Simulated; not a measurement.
## ScF₃ (Pm-3m) at 2 levels of theory

One geometry, relaxed with PBE; plane waves with PAW potentials, scalar-relativistic. No spin polarisation. Gaps are the least over mesh and band path; pressure is positive in compression.

Space group Pm-3m (No. 221). a = 4.062 Å, b = 4.062 Å, c = 4.062 Å, α = 90.00°, β = 90.00°, γ = 90.00°
```tsv
atom	site	symmetry	x	y	z
Sc	1a	m-3m	0.0000	0.0000	0.0000
F	3d	4/mm.m	0.5000	0.0000	0.0000
```

| level | cutoff (eV) | k mesh | gap (eV) | pressure (GPa) |
| --- | --- | --- | --- | --- |
| PBE | 420 | 6×6×6 | 6.15 | 0.0 |

**Question.** What comes out on the same cell with r2SCAN?

**Answer.**
```tsv
level	cutoff (eV)	k mesh	gap (eV)	pressure (GPa)
r2SCAN	500	6×6×6	6.85	-2.2
```

It was relaxed from a measured cell (COD).

Time and hardware: 3 of the runs behind this (inputs of 4 atoms) needed 8 to 29 s of wall time each, on one thread of AMD EPYC 7R43 (Zen 3). The hosts were shared, so the times are rough. The program was a development build.
